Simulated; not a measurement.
# TaRu (Pm-3m): notebook

The runs below take TaRu through single point, equation of state, with r2SCAN.

Everything below comes from runs of the program. Logs are shortened: lines on timing, memory, paths and dates and some standing lists are left out, and cuts for length are marked.

## (1) The crystal as given

It takes space group Pm-3m (No. 221, cubic). Conventional cell: a = 3.187 Å, b = 3.187 Å, c = 3.187 Å, α = 90.00°, β = 90.00°, γ = 90.00°. Ta (site symmetry m-3m) is surrounded by 8 Ru at 2.76 Å. Around Ru (site symmetry m-3m) lie 8 Ta at 2.76 Å.

## (2) Single point, r2SCAN, 15.21 Å³/atom (volume scaled by 0.94)

input.yaml

```yaml
crystal:
  lattice:
    - [3.1219409285, 0.0, 0.0]
    - [0.0, 3.1219409285, 0.0]
    - [0.0, 0.0, 3.1219409285]
  atoms:
    - { symbol: Ta, position: [0.5, 0.5, 0.5] }
    - { symbol: Ru, position: [0.0, 0.0, 0.0] }
hamiltonian:
  xc: r2scan
  pseudopotentials: { kind: paw }
kpoints:
  mp_grid: { grid: [8, 8, 8] }
scf:
  occupations: { method: fermi_dirac, width: 0.05 }
output:
  forces: true
  stress: true
  eigenvalues: true
```

Potentials or basis: built-in PAW.

The run is started by

```bash
$ dft run input.yaml --threads 2 --pin off --max-ram 5632MiB --backend cpu --events-out ev --progress --plain --runs-dir out
```

Output:

```text
Warning: RAYON_NUM_THREADS=2 ignored (pool sized by the plan → 2); use --threads N
Engine: dft, aarch64-unknown-linux-gnu
Pseudopotentials: kind: paw
Pseudopotential: Ta, paw, valence charge 13, recommended cutoff 500 eV (meta_gga), Ta.paw
Pseudopotential: Ru, paw, valence charge 16, recommended cutoff 500 eV (meta_gga), Ru.paw
Functional definition: r2SCAN
  parameter k0 = 0.174
  parameter k1 = 0.065
  parameter a1 = 4.9479
  exchange = r2scan_x(k0 = k0, k1 = k1, a1 = a1)
  correlation = r2scan_c
Crystal: 2 atoms, lattice volume = 30.428 Å³
Basis set: ecut = 500 eV, 751 PW (Γ), exchange–correlation on 96×96×96 points (64 copies of the dense FFT grid, shifted against one another)
Bands: 19, of which v1, the nominal top of the filled ones, is band 15 counted from 1 (14 counted from 0)
Symmetry: 48 space group operations
Space group: Pm-3m (ITA 221), of the structure as read, at distance tolerance 3.1e-5 Å
k-points: 35 of 512
Non-local potential: Ta, projectors of the file, l = 0: 3, l = 1: 2, l = 2: 2, l = 3: 1
Non-local potential: Ru, projectors of the file, l = 0: 3, l = 1: 2, l = 2: 2, l = 3: 1
PAW form: soft (Blöchl's): semilocal exchange-correlation on the pseudo side does not see the compensation charge
PAW frozen core: Ta, regenerated for the run's functional (the file was generated under x = pbe(κ = 0.804, μ = 0.2195149727645171), c = pbe(β = 0.06672455060314922))
PAW frozen core: Ru, regenerated for the run's functional (the file was generated under x = pbe(κ = 0.804, μ = 0.2195149727645171), c = pbe(β = 0.06672455060314922))
PAW one-centre angular grid: Ta, 590 points (default); XC on 160 Gauss nodes
PAW one-centre angular grid: Ru, 590 points (default); XC on 160 Gauss nodes
Initial density: superposition of atomic densities (neutral atoms: chi_scale 0, normalization atom), corrected by the library's trained network
Initial wavefunctions: pseudopotential atomic-orbital guess
Functional: x = r2scan, c = r2scan; τ floored in thin density (d = 2e-4 eV/Å³)
SCF iter   1: F=—  HF=-15835.612915 eV  |F-HF|=—  |Δ(HF+E_count)|=         —  Δρ=1.03e-2  dr2=1.54e-2  dr2_τ=3.49e-2  ethr=1.77e-3  ⟨swp⟩=5.6  Hψ=3009  notcnv=0
preconditioner: auto → none  [metal: Δε(μ)=0.019 eV  Ē_g=6.139 eV  σ=0.050 eV  W_gap=0.10  n_scr=6 (ndim 8)  ℏωp=24.3 eV  f_vac=0.000  D(μ)=2.84/eV (n_scr^D=32)  sad-step TF]
SCF iter   2: F=—  HF=-15835.637034 eV  |F-HF|=—  |Δ(HF+E_count)|=   2.41e-2  Δρ=5.98e-3  dr2=1.32e-2  dr2_τ=1.29e-3  ethr=5.32e-5  ⟨swp⟩=2.0  Hψ=1610  notcnv=0
SCF iter   3: F=—  HF=-15835.638805 eV  |F-HF|=—  |Δ(HF+E_count)|=   1.77e-3  Δρ=7.69e-3  dr2=2.26e-2  dr2_τ=2.43e-3  ethr=4.56e-5  ⟨swp⟩=2.0  Hψ=1039  notcnv=0
SCF iter   4: F=—  HF=-15835.636906 eV  |F-HF|=—  |Δ(HF+E_count)|=   1.90e-3  Δρ=1.00e-3  dr2=2.58e-4  dr2_τ=2.13e-5  ethr=4.56e-5  ⟨swp⟩=2.4  Hψ=922  notcnv=0
SCF iter   5: F=—  HF=-15835.636995 eV  |F-HF|=—  |Δ(HF+E_count)|=   8.96e-5  Δρ=8.70e-4  dr2=3.83e-4  dr2_τ=2.26e-5  ethr=8.90e-7  ⟨swp⟩=2.0  Hψ=901  notcnv=0
SCF iter   6: F=—  HF=-15835.636976 eV  |F-HF|=—  |Δ(HF+E_count)|=   1.92e-5  Δρ=9.49e-5  dr2=4.22e-6  dr2_τ=2.59e-7  ethr=8.90e-7  ⟨swp⟩=1.2  Hψ=688  notcnv=0
SCF iter   7: F=—  HF=-15835.636975 eV  |F-HF|=—  |Δ(HF+E_count)|=   9.69e-7  Δρ=2.06e-5  dr2=1.05e-7  dr2_τ=7.62e-9  ethr=1.46e-8  ⟨swp⟩=2.0  Hψ=825  notcnv=0
SCF iter   8: F=-15835.636975 eV  HF=-15835.636975 eV  |F-HF|=1.89e-8  |Δ(HF+E_count)|=   4.15e-8  Δρ=6.80e-6  dr2=2.56e-8  dr2_τ=1.54e-9  ethr=3.45e-10  ⟨swp⟩=4.5  Hψ=2400  notcnv=0
SCF 1 converged in 8 iterations: F = -15835.636975 eV  dr2 = 2.56e-8
SCF converged after 8 iterations
Free energy (F): -15835.636975 eV
Harris-Foulkes:  -15835.636975 eV  (|F-HF|=1.89e-8)
Internal energy: -15835.614000 eV  (E = F + TS)
E sigma→0 (E₀):  -15835.625488 eV
Entropy (-TS):   -0.022975 eV (-11.487 meV/atom)
Fermi energy:    22.662079 eV
--- Per-component energies (eV) ---
  E_band       = -174.721592
  E_kinetic    = 884.346844
  E_local      = -1861.660949  (includes V_loc(G=0)·N_el)
  E_nonlocal   = 357.948478
  E_hartree    = 627.479146
  E_xc         = -390.043876
  E_vxc        = -490.969839  (∫ρ·V_xc dr)
  E_paw        = -11902.320034  (= ΣΔE_a)
  E_vpaw       = -349.465370  (= ΣTr[D̂ρ^β])
  E_aug_tail   = 0.000148  (compensation charges beyond the density's cutoff)
  E_vtau       = 30.119633  (kinetic-family band-sum trace: ∫τ·v_τ [+ j·A + Jᵃ·Aᵃ] dr)
  E_ewald      = -3550.296522
  E_core_change = -1.067236  (= ΣΔE_core)
  E_smearing   = -0.022975  (= −TS)
  E_closure    = 0.000000  (closes the sum)
  Σ components = -15835.636975   (vs F -15835.636975, Δ=0.00e0)
--- Forces (eV/Å), atoms counted from 1 ---
  atom   1  Ta     0.00000000     0.00000000     0.00000000
  atom   2  Ru    -0.00000000    -0.00000000    -0.00000000
  max |Σ_I F_I| component: 5.65e-30 eV/Å
--- Stress (GPa, compression-positive) ---
        9.334867       0.000000       0.000000
        0.000000       9.334867       0.000000
        0.000000       0.000000       9.334867
  P = ⅓ Tr σ = 9.3349 GPa (93.349 kbar)
--- Band table (eV; the first three rows and the last of 35) ---
  k-point 0: bands = ["-52.9181", "-47.8864", "-22.1210", "-22.1210", "-22.1210", "-13.5721", "-13.5721", "-13.5721", "13.0197", "15.9782", "15.9782", "19.8992", "19.8992", "19.8992", "23.7573", "23.7573", "27.0826", "27.0826", "27.0826"]
  k-point 1: bands = ["-52.9161", "-47.8847", "-22.1394", "-22.1172", "-22.1172", "-13.6361", "-13.5728", "-13.5728", "13.3998", "16.1705", "16.2712", "19.8626", "19.8626", "20.0208", "23.3010", "23.9121", "25.9626", "25.9626", "26.8207"]
  k-point 2: bands = ["-52.9112", "-47.8806", "-22.1834", "-22.1081", "-22.1081", "-13.7880", "-13.5744", "-13.5744", "14.4465", "16.7312", "16.9821", "19.8090", "19.8090", "20.3494", "22.1567", "24.1993", "24.2882", "24.2882", "26.1690"]
  k-point 34: bands = ["-52.8841", "-47.8375", "-22.2235", "-22.2235", "-22.2235", "-13.9192", "-13.9192", "-13.9192", "18.3349", "18.3349", "18.3349", "19.3057", "19.3057", "19.3057", "22.3769", "22.3769", "27.3777", "27.3777", "30.5156"]
```

It took 2 s on 2 threads of Arm Neoverse V1, shared host; peak memory 0.36 GiB.

Results:

* Free energy: -15835.6370 eV
* Pressure: 9.3 GPa
* Band gap on the k mesh: none (metal or under the smearing width)

Caveat: the PAW data sets come from PBE, with cores solved anew for the run's functional, which leaves a small shift of forces and pressure.

## (3) Single point, r2SCAN, 15.54 Å³/atom (volume scaled by 0.96)

Edit input.yaml of step 2 so:

```diff
@@ -2,5 +2,5 @@
   lattice:
-    - [3.1219409285, 0.0, 0.0]
-    - [0.0, 3.1219409285, 0.0]
-    - [0.0, 0.0, 3.1219409285]
+    - [3.1439271524, 0.0, 0.0]
+    - [0.0, 3.1439271524, 0.0]
+    - [0.0, 0.0, 3.1439271524]
   atoms:
```

Potentials or basis: built-in PAW.

The run is started by

```bash
$ dft run input.yaml --threads 2 --pin off --max-ram 5632MiB --backend cpu --events-out ev --progress --plain --runs-dir out
```

Wall time 2.2 s (2 threads of Arm Neoverse V1, shared host); peak memory 0.36 GiB.

Results (log left out):

```
Free energy            : -15835.6619 eV
Pressure               : 3.1 GPa
Band gap on the k mesh : none (metal or under the smearing width)
```

Caveat: the PAW data sets come from PBE, with cores solved anew for the run's functional, which leaves a small shift of forces and pressure.

## (4) Single point, r2SCAN, 15.86 Å³/atom (volume scaled by 0.98)

Edit input.yaml of step 3 so:

```diff
@@ -2,5 +2,5 @@
   lattice:
-    - [3.1439271524, 0.0, 0.0]
-    - [0.0, 3.1439271524, 0.0]
-    - [0.0, 0.0, 3.1439271524]
+    - [3.1656100938, 0.0, 0.0]
+    - [0.0, 3.1656100938, 0.0]
+    - [0.0, 0.0, 3.1656100938]
   atoms:
```

The run is started by

```bash
$ dft run input.yaml --threads 2 --pin off --max-ram 5632MiB --backend cpu --events-out ev --progress --plain --runs-dir out
```

It took 2.2 s on 2 threads of Arm Neoverse V1, shared host; peak memory 0.36 GiB.

Results (log left out):

* Free energy: -15835.6630 eV
* Pressure: -2.5 GPa
* Band gap on the k mesh: none (metal or under the smearing width)

Caveat: the PAW data sets come from PBE, with cores solved anew for the run's functional, which leaves a small shift of forces and pressure.

## (5) Single point, r2SCAN, 16.19 Å³/atom

Edit input.yaml of step 4 so:

```diff
@@ -2,5 +2,5 @@
   lattice:
-    - [3.1656100938, 0.0, 0.0]
-    - [0.0, 3.1656100938, 0.0]
-    - [0.0, 0.0, 3.1656100938]
+    - [3.187, 0.0, 0.0]
+    - [0.0, 3.187, 0.0]
+    - [0.0, 0.0, 3.187]
   atoms:
```

The run is started by

```bash
$ dft run input.yaml --threads 2 --pin off --max-ram 5632MiB --backend cpu --events-out ev --progress --plain --runs-dir out
```

Run time: 2.1 s. Hardware: 2 threads of Arm Neoverse V1, shared host; peak memory 0.36 GiB.

Results (log left out):

| Quantity | Value |
| --- | --- |
| Free energy | -15835.6428 eV |
| Pressure | -7.4 GPa |
| Band gap on the k mesh | none (metal or under the smearing width) |

Caveat: the PAW data sets come from PBE, with cores solved anew for the run's functional, which leaves a small shift of forces and pressure.

## (6) Single point, r2SCAN, 16.51 Å³/atom (volume scaled by 1.02)

Edit input.yaml of step 5 so:

```diff
@@ -2,5 +2,5 @@
   lattice:
-    - [3.187, 0.0, 0.0]
-    - [0.0, 3.187, 0.0]
-    - [0.0, 0.0, 3.187]
+    - [3.2081065754, 0.0, 0.0]
+    - [0.0, 3.2081065754, 0.0]
+    - [0.0, 0.0, 3.2081065754]
   atoms:
@@ -19 +19,5 @@
   eigenvalues: true
+  write_density: true
+  write_potential: true
+  elf: true
+  volumetric_format: npy
```

Potentials or basis: built-in PAW.

The run is started by

```bash
$ dft run input.yaml --threads 2 --pin off --max-ram 5632MiB --backend cpu --events-out ev --progress --plain --runs-dir out
```

Wall time 2.4 s (2 threads of Arm Neoverse V1, shared host); peak memory 0.37 GiB.

The run converged. Its results:

* Free energy: -15835.6036 eV
* Pressure: -11.9 GPa
* Band gap on the k mesh: none (metal or under the smearing width)

Caveat: the PAW data sets come from PBE, with cores solved anew for the run's functional, which leaves a small shift of forces and pressure.

## (7) Single point, r2SCAN, 16.83 Å³/atom (volume scaled by 1.04)

Edit input.yaml of step 6 so:

```diff
@@ -2,5 +2,5 @@
   lattice:
-    - [3.2081065754, 0.0, 0.0]
-    - [0.0, 3.2081065754, 0.0]
-    - [0.0, 0.0, 3.2081065754]
+    - [3.22893902, 0.0, 0.0]
+    - [0.0, 3.22893902, 0.0]
+    - [0.0, 0.0, 3.22893902]
   atoms:
```

The run is started by

```bash
$ dft run input.yaml --threads 2 --pin off --max-ram 5632MiB --backend cpu --events-out ev --progress --plain --runs-dir out
```

Wall time 2.5 s (2 threads of Arm Neoverse V1, shared host); peak memory 0.37 GiB.

Results (log left out):

| Property | Result |
| --- | --- |
| Free energy | -15835.5473 eV |
| Pressure | -15.9 GPa |
| Band gap on the k mesh | none (metal or under the smearing width) |

Caveat: the PAW data sets come from PBE, with cores solved anew for the run's functional, which leaves a small shift of forces and pressure.

## (8) Single point, r2SCAN, 17.16 Å³/atom (volume scaled by 1.06)

Edit input.yaml of step 7 so:

```diff
@@ -2,5 +2,5 @@
   lattice:
-    - [3.22893902, 0.0, 0.0]
-    - [0.0, 3.22893902, 0.0]
-    - [0.0, 0.0, 3.22893902]
+    - [3.2495060651, 0.0, 0.0]
+    - [0.0, 3.2495060651, 0.0]
+    - [0.0, 0.0, 3.2495060651]
   atoms:
```

The run is started by

```bash
$ dft run input.yaml --threads 2 --pin off --max-ram 5632MiB --backend cpu --events-out ev --progress --plain --runs-dir out
```

Wall time 2.4 s (2 threads of Arm Neoverse V1, shared host); peak memory 0.37 GiB.

The run converged. Its results:

```yaml
Free_energy: -15835.4757 eV
Pressure: -19.5 GPa
Band_gap_on_the_k_mesh: none (metal or under the smearing width)
```

Caveat: the PAW data sets come from PBE, with cores solved anew for the run's functional, which leaves a small shift of forces and pressure.

## (9) Equation of state, r2SCAN

Potentials or basis: built-in PAW.

No new run: the results of the series are fitted here.

Results:

| Property | Result |
| --- | --- |
| Equilibrium volume | 15.71 Å³/atom |
| Bulk modulus | 269 GPa |
| Pressure derivative of the bulk modulus | 4.4 |

Energy against volume, from the lowest point:
```tsv
volume (Å³/atom)	energy (meV/atom)
15.214	13.02
15.538	0.56
15.861	0.00
16.185	10.09
16.509	29.70
16.833	57.85
17.156	93.64
```

Caveat: the PAW data sets were made with another functional, which shifts forces and pressure a little. Spin-orbit coupling is left out, which matters for the levels of Ta.
